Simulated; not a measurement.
# An input for Cr3Os

Cr3Os is taken as a measured crystal structure (space group Pm-3n), 8 atoms in the cell. Source: COD entry 2106170; the sample's temperature and pressure aren't taken into account, and it need not be the stable phase.

All numbers below come from DFT, PBE, PAW, plane waves, scalar-relativistic in a development build ahead of 0.2.0.

```yaml
crystal:
  lattice:
    - [4.6842, 0.0, 0.0]
    - [0.0, 4.6842, 0.0]
    - [0.0, 0.0, 4.6842]
  atoms:
    - { symbol: Cr, position: [0.25, 0.0, 0.5], spin: 3.0 }
    - { symbol: Cr, position: [0.5, 0.75, 0.0], spin: 3.0 }
    - { symbol: Cr, position: [0.75, 0.0, 0.5], spin: 3.0 }
    - { symbol: Cr, position: [0.5, 0.25, 0.0], spin: 3.0 }
    - { symbol: Cr, position: [0.0, 0.5, 0.75], spin: 3.0 }
    - { symbol: Cr, position: [0.0, 0.5, 0.25], spin: 3.0 }
    - { symbol: Os, position: [0.0, 0.0, 0.0], spin: -2.0 }
    - { symbol: Os, position: [0.5, 0.5, 0.5], spin: -2.0 }
magnetization:
  spin_polarized: true
hamiltonian:
  xc: pbe
  pseudopotentials: { kind: paw }
basis:
  ecutwfc: 420
kpoints:
  mp_grid: { grid: [5, 5, 5] }
scf:
  occupations: { method: gaussian, width: 0.05 }
  lower_state_search: "off"
  algorithm: density_mixing
  max_iter: 80
  mixing: { algorithm: broyden, ndim: 8, beta: 3.0 }
output:
  forces: true
  stress: true
```

Only one magnetic start was run, with no search, so the state need not be the lowest.

Launched as:
```sh
dft run input.yaml --threads 2 --pin off --max-ram 5120MiB --backend cpu --events-out ev --progress --plain --runs-dir out
```

Machine: 2 threads of Arm Neoverse V1, on a shared host.

Problem. Does the program run this input?

Solution. No, it refuses it: invalid value for `scf.mixing.beta`: must be finite and in (0, 1]; got 3

Problem. What has to change?

Solution. The setting at fault is “Broyden, β 3.0, history 8”: with the default settings (MSR1 mixing, preconditioner Kerker) the same cell converges in 24 iterations, non-magnetic, no gap on the k-mesh. Changes that cure it: β lowered to 0.75 (30 iterations).
